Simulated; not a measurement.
**ThCr2Si2-type LaNi2Si2**

**What was measured.** A cell as deposited of tetragonal LaNi2Si2 (space group I4/mmm), temperature not stated, from the Crystallography Open Database (1966), has a, c = 4.103, 9.698 Å and 16.33 Å³/atom.

Computed with an electronic-structure code (plane waves, PAW, 420 eV cutoff): PBE, scalar-relativistic, collinear spin, Γ-centred 10×10×10 mesh, 0.05 eV Gaussian smearing. The datasets are the program's generated set soft_2.

```
La Ni Si
1.0
    -2.05953    2.05953    4.84521
     2.05953   -2.05953    4.84521
     2.05953    2.05953   -4.84521
La Ni Si
1 2 2
Direct
  0.00000 0.00000 0.00000
  0.75000 0.25000 0.50000
  0.25000 0.75000 0.50000
  0.36710 0.36710 0.00000
  0.63290 0.63290 0.00000
```

The start was a prototype's sites filled with these elements; the Crystallography Open Database holds the compound in this structure.

Magnetic state: non-magnetic, site spin moments none.

The cell above was scaled in volume, and shape and atoms were relaxed at each volume within its symmetry. Energies are counted from the cell above.

Cell and atoms are those of this level's equilibrium.

| V (Å³/atom) | ΔE (meV/atom) | P from the stress (GPa) |
| --- | --- | --- |
| 15.537 | 20.69 | 7.75 |
| 15.784 | 10.62 | 5.39 |
| 16.113 | 2.55 | 2.54 |
| 16.441 | 0.00 | 0.02 |
| 16.770 | 2.32 | -2.22 |
| 17.099 | 8.91 | -4.18 |
| 17.592 | 25.68 | -6.64 |
| 18.086 | 49.02 | -8.49 |

Problem. Do the energies and the pressures agree? Compare −ΔE/ΔV between neighbouring points (1 meV/Å³ = 0.1602 GPa) with the mean of their pressures.

Solution. 
```json
{"interval (Å³/atom)": "15.54 to 15.78", "−ΔE/ΔV (GPa)": "6.5", "mean P (GPa)": "6.6"}
{"interval (Å³/atom)": "15.78 to 16.11", "−ΔE/ΔV (GPa)": "3.9", "mean P (GPa)": "4.0"}
{"interval (Å³/atom)": "16.11 to 16.44", "−ΔE/ΔV (GPa)": "1.2", "mean P (GPa)": "1.3"}
{"interval (Å³/atom)": "16.44 to 16.77", "−ΔE/ΔV (GPa)": "-1.1", "mean P (GPa)": "-1.1"}
{"interval (Å³/atom)": "16.77 to 17.10", "−ΔE/ΔV (GPa)": "-3.2", "mean P (GPa)": "-3.2"}
{"interval (Å³/atom)": "17.10 to 17.59", "−ΔE/ΔV (GPa)": "-5.4", "mean P (GPa)": "-5.4"}
{"interval (Å³/atom)": "17.59 to 18.09", "−ΔE/ΔV (GPa)": "-7.6", "mean P (GPa)": "-7.6"}
```
They differ by 0.04 GPa at most.

Problem. What do the two routes give for V0, B0 and B0′?

Solution. A third-order Birch–Murnaghan fit of the energies: V0 = 16.44 Å³/atom, B0 = 118 GPa, B0′ = 5.7. A polynomial of P in ln V, with B = −dP/d ln V at P = 0: V0 = 16.44 Å³/atom, B0 = 119 GPa, B0′ = 5.2. B0′ isn't converged to its last digit.

B0·V0 = 118.1 GPa × 16.44 Å³ = 12.11 eV/atom sets the scale: near the minimum ΔE ≈ ½ B0 V0 x², with x = V/V0 − 1, and a pressure of 1.2 GPa squeezes the volume by about 1 %. At the ends of the curve: x = −5.5 % predicts 18.3 meV/atom and the run gives 20.7; x = +10.0 % predicts 60.7 meV/atom and the run gives 49.0. The lopsidedness is anharmonic: atoms resist being pushed together more than being pulled apart.

**Comparison.** The computed cell (4.119, 9.690 Å, 16.44 Å³/atom) differs from the database's by +0.7 % in volume, about +0.2 % in length. PBE usually overestimates volumes by a few per cent.

No spin–orbit coupling, a notable omission for heavy elements. The run is a metal.

Run times: 8 of the runs behind this (inputs of 5 atoms) took 49 to 61 s of wall time each (median 55 s), on 4 threads of Arm Neoverse V1. Launch command: `dft run input.yaml --threads 4 --pin off --max-ram 8192MiB --backend cpu --events-out ev --progress --plain --runs-dir out`. The hosts were shared, and the program was a development build.
